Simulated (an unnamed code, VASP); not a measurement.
# One calculation of BP, two programs

```
CELL_PARAMETERS angstrom
3.13355 0.00000 0.00000
-1.56678 2.71373 0.00000
0.00000 0.00000 5.20021
ATOMIC_POSITIONS crystal
B 0.66667 0.33333 0.50058
B 0.33333 0.66667 0.00058
P 0.66667 0.33333 0.87442
P 0.33333 0.66667 0.37442
```

Alike in both runs: functional PBE; k mesh 12 × 12 × 6; occupations gaussian, width 0.02 eV; no spin polarisation.

The unnamed code relaxed the structure, and its values are those at the end. VASP's run is a single point on that final structure, the one shown.

```csv
,VASP,unnamed code
version,VASP 6.6.1,unnamed code
potentials or method,"VASP PAW PBE potentials, release 64 (B, P)","scalar-relativistic, plane waves, PAW"
plane-wave cutoff (eV),520,420
valence electrons in the cell,16,16
```

|  | VASP | unnamed code | unnamed code less VASP |
| --- | --- | --- | --- |
| gap on the k mesh at the Fermi level (eV) | 0.77 | 0.78 | +0.007 |
| least direct gap on the mesh (eV) | 2.75 | 2.76 | +0.006 |
| pressure (GPa) | 11.0 | 11.3 | +0.29 |

A k mesh can miss the band edges. As with any semilocal functional, this PBE gap is likely too small.

How long it took:

|  | unnamed code | VASP |
| --- | --- | --- |
| wall time | 7.9 s | not given |
| run on | 1 thread | 1 core |
| processor | AMD EPYC 9R45 (Zen 5) | Intel Xeon 6975P-C (Granite Rapids) |
| launch command | `dft run input.yaml --threads 1 --pin off --max-ram 2560MiB --backend cpu --events-out ev --progress --plain --runs-dir out` | `mpirun -np 1 vasp_std > vasp.out` |

Each time is that of a single run on a host shared with other jobs, which can slow it. The unnamed code's time covers its whole relaxation, of 4 steps. The unnamed code was a development build. These times show the scale of the cost.
